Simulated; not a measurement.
Crystal: Eu2O3.

```
CELL_PARAMETERS angstrom
3.78830 0.00000 0.00000
-1.89415 3.28076 0.00000
0.00000 0.00000 5.82084
ATOMIC_POSITIONS crystal
Eu 0.33333 0.66667 0.24244
Eu 0.66667 0.33333 0.75756
O 0.33333 0.66667 0.65110
O 0.66667 0.33333 0.34890
O 0.00000 0.00000 0.00000
```

Measurements of this composition are mostly on another form, of space group No. 206.

| Quantity | Value |
| --- | --- |
| Program | unnamed code |
| Task | relaxation of cell and atoms |
| Functional | LDA |
| Potentials or basis | built-in PAW |
| Cutoff | 420 eV (not typed: the program's choice for these potentials) |
| k mesh | 8 × 8 × 5 |
| Occupations | fermi-dirac, width 0.05 eV |
| Spin | collinear spin, ferromagnetic start |
| Starting moments | [7.0, 7.0, 0.0, 0.0, 0.0] μB |

At the start: volume 14.47 Å³/atom.

**Question.** How do energy, volume and symmetry change on relaxing?

**Answer.** It ends after 8 steps and the volume is 13.54 Å³/atom (-6.4 %); space group P-3m1 (No. 164, to 0.05 Å); moment 12.00 μB per cell.

The path:
```tsv
step	energy change (eV)	largest force (eV/Å)	volume (Å³)
1	0.0000	0.3785	72.34
2	-0.0805	0.3052	64.24
3	-0.1577	0.1274	68.24
4	-0.1612	0.0082	67.88
5	-0.1614	0.0027	67.85
6	-0.1464	0.0016	67.85
7	-0.1473	0.0027	67.68
8	-0.1464	0.0027	67.68
```

Final structure:
```
Eu O
1.0
     3.69686    0.00000    0.00000
    -1.84843    3.20157    0.00000
     0.00000    0.00000    5.71821
Eu O
2 3
Cartesian
  0.0000 2.1344 1.3885
  1.8484 1.0672 4.3297
  0.0000 2.1344 3.7069
  1.8484 1.0672 2.0113
  0.0000 0.0000 0.0000
```

Caveat: the plane-wave basis is chosen anew once the cell has moved, so the energies of steps on either side of that aren't comparable; the pressure holds a Pulay correction of +0.7 GPa for the finite cutoff; without U or exact exchange the f levels are misplaced, which can close gaps and shift moments and volumes; the PAW data sets come from PBE, with cores solved anew for the run's functional, which leaves a small shift of forces and pressure.

Timing: the LDA cell relaxation behind this (5 atoms in its input) took 3.3 min (wall time) on 2 threads of AMD EPYC (Zen 3), with a peak memory of 0.51 GiB. The command was `dft run input.yaml --threads 2 --pin off --max-ram 5632MiB --backend cpu --events-out ev --progress --plain --runs-dir out`. The host was shared with other jobs. The program was a development build.
